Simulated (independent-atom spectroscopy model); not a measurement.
Simulated survey. Each area is atoms × Dirac-Hartree-Slater cross section × dipole angular factor (unpolarised light) × TPP-2M mean free path, with flat transmission and tabulated elemental binding energies, so there are no chemical shifts. The TPP-2M gap parameter is set to 0, which shortens the paths if the solid is an insulator. Listed are full shells bound by more than 14 eV, with kinetic energy above 150 eV and area above 1 % of the strongest (a doublet is listed only if both partners pass the cuts on binding and kinetic energy, and then whole if its stronger partner passes 1 %); Auger lines and the 2s levels of N, O and F are left out, and shallow levels are bands in real solids. Conditions: photon energy 1486.7 eV, 54.7° between source and analyser; density 6.486 g/cm³.

**Question.** Every element of the compound shows at least one peak. Which elements are present, and in what ratio?

```
binding energy (eV)  relative intensity
               14.8                 2.7
               17.0                 1.4
               30.3                 1.4
               41.7                12.2
               58.3                 9.1
               63.7                 4.7
               89.9                22.7
               92.6                15.7
               97.0                 4.2
              141.2                17.2
              146.2                 8.9
              178.6                17.0
              192.0                 8.3
              204.7                 8.2
              253.5                 6.8
              368.3                58.4
              374.0                40.1
              573.0                39.0
              603.8                18.9
              719.0                12.6
              780.5               100.0
              795.7                68.1
             1063.0                32.9
             1137.0                13.3
             1293.0                 6.7
```

In this model the signal per atom, relative to the largest, is 1.00 for the peak at 780.5, 0.172 for the peak at 141.2, 0.584 for the peak at 368.3.

**Answer.** BaAgAs. Assignments: 14.8 Ba 5p3/2, 17.0 Ba 5p1/2, 30.3 Ba 5s, 41.7 As 3d, 58.3 Ag 4p3/2, 63.7 Ag 4p1/2, 89.9 Ba 4d5/2, 92.6 Ba 4d3/2, 97.0 Ag 4s, 141.2 As 3p3/2, 146.2 As 3p1/2, 178.6 Ba 4p3/2, 192.0 Ba 4p1/2, 204.7 As 3s, 253.5 Ba 4s, 368.3 Ag 3d5/2, 374.0 Ag 3d3/2, 573.0 Ag 3p3/2, 603.8 Ag 3p1/2, 719.0 Ag 3s, 780.5 Ba 3d5/2, 795.7 Ba 3d3/2, 1063.0 Ba 3p3/2, 1137.0 Ba 3p1/2, 1293.0 Ba 3s. Intensity over signal per atom gives Ba 100.0/1.00 ≈ 100, As 17.2/0.172 ≈ 100, Ag 58.4/0.584 ≈ 100, in the ratio 1 : 1 : 1.
